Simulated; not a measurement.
A plane-wave DFT run (scalar-relativistic PAW potentials unless the input names others): input and command.

```yaml
crystal:
  lattice:
    - [2.9833290481, 0.0, 0.0]
    - [-1.4916645241, 2.5836387435, 0.0]
    - [0.0, 0.0, 5.5687406084]
  atoms:
    - { symbol: Nb, position: [0.3333333333, 0.6666666667, 0.25] }
    - { symbol: Nb, position: [0.6666666667, 0.3333333333, 0.75] }
    - { symbol: "N", position: [0.0, 0.0, 0.0] }
    - { symbol: "N", position: [0.0, 0.0, 0.5] }
basis:
  ecutwfc: 420
kpoints:
  mp_grid: { grid: [24, 24, 10] }
hamiltonian:
  xc: pbe
scf:
  occupations: { method: gaussian, width: 0.15 }
  max_iter: 75
output:
  forces: true
  eigenvalues: true
  stress: true
total_charge: 0.5
```

```bash
dft run input.yaml --threads 1 --pin off --max-ram 2560MiB --backend cpu --events-out ev --progress --plain --runs-dir out
```

Abridged log:
```
Basis set: ecut = 420 eV, 835 PW (Γ), exchange–correlation on 40×40×80 points (8 copies of the dense FFT grid, shifted against one another)
Bands: 22, of which v1, the nominal top of the filled ones, is band 18 counted from 1 (17 counted from 0)
Symmetry: 24 space group operations
k-points: 366 of 5760
SCF iter   1: F=—  HF=-9886.952371 eV  |F-HF|=—  |Δ(HF+E_count)|=         —  Δρ=2.18e-2  dr2=1.63e-1  ethr=1.77e-3  ⟨swp⟩=5.0  Hψ=35051  notcnv=0
SCF iter   2: F=—  HF=-9886.904667 eV  |F-HF|=—  |Δ(HF+E_count)|=   4.77e-2  Δρ=1.11e-2  dr2=4.41e-2  ethr=4.60e-4  ⟨swp⟩=2.9  Hψ=17939  notcnv=0  defer=9
SCF iter   3: F=—  HF=-9886.891003 eV  |F-HF|=—  |Δ(HF+E_count)|=   1.37e-2  Δρ=1.73e-3  dr2=8.33e-4  ethr=1.24e-4  ⟨swp⟩=2.0  Hψ=16086  notcnv=0  defer=9
SCF iter   4: F=—  HF=-9886.891061 eV  |F-HF|=—  |Δ(HF+E_count)|=   5.78e-5  Δρ=8.52e-4  dr2=3.72e-4  ethr=2.35e-6  ⟨swp⟩=2.0  Hψ=11551  notcnv=0  defer=9
SCF iter   5: F=—  HF=-9886.890992 eV  |F-HF|=—  |Δ(HF+E_count)|=   6.83e-5  Δρ=1.84e-4  dr2=1.40e-5  ethr=1.05e-6  ⟨swp⟩=2.0  Hψ=11207  notcnv=0  defer=9
SCF iter   6: F=—  HF=-9886.891025 eV  |F-HF|=—  |Δ(HF+E_count)|=   3.28e-5  Δρ=3.26e-5  dr2=4.21e-7  ethr=3.94e-8  ⟨swp⟩=2.7  Hψ=13483  notcnv=0  defer=9
SCF iter   7: F=-9886.891025 eV  HF=-9886.891025 eV  |F-HF|=2.24e-9  |Δ(HF+E_count)|=   2.31e-8  Δρ=5.87e-6  dr2=1.24e-8  ethr=2.82e-10  ⟨swp⟩=4.8  Hψ=30452  notcnv=0
SCF 1 converged in 7 iterations: F = -9886.891025 eV  dr2 = 1.24e-8
SCF converged after 7 iterations
Free energy (F): -9886.891025 eV
Harris-Foulkes:  -9886.891025 eV  (|F-HF|=2.24e-9)
Internal energy: -9886.875344 eV  (E = F + TS)
E sigma→0 (E₀):  -9886.883185 eV
Entropy (-TS):   -0.015681 eV (-3.920 meV/atom)
Fermi energy:    19.478812 eV
--- Forces (eV/Å), atoms counted from 1 ---
  atom   1  Nb     0.00000000     0.00000000     0.00000000
  atom   2  Nb     0.00000000     0.00000000     0.00000000
  atom   3  N      0.00000000     0.00000000     0.00000000
  atom   4  N      0.00000000     0.00000000     0.00000000
--- Stress (GPa, compression-positive) ---
       11.689659       0.000000       0.000000
        0.000000      11.689659       0.000000
        0.000000       0.000000       1.350629
  P = ⅓ Tr σ = 8.2433 GPa (82.433 kbar)
```

Find the fault.

The fault is a net charge on a solid that should be neutral, 0.5 electrons a cell too few, offset by a uniform background, so that energy and pressure hang on that convention (total_charge: not typed → 0.5, the first being the value of the sound run). Setting it back cures it. The run converged all the same, with a total energy on another zero, pressure 8.24 GPa (with the neutralising background of the charged cell), largest force 0.000 eV/Å, no gap on the mesh, so convergence alone doesn't show that an input is right. A reference run from the same start on usual settings converged with pressure 0.01 GPa, largest force 0.000 eV/Å, no gap on the mesh.

Time: 5.2 s on 1 thread of AMD EPYC 9R45 96-Core Processor (Zen 5) (shared host), peak memory 0.57 GiB.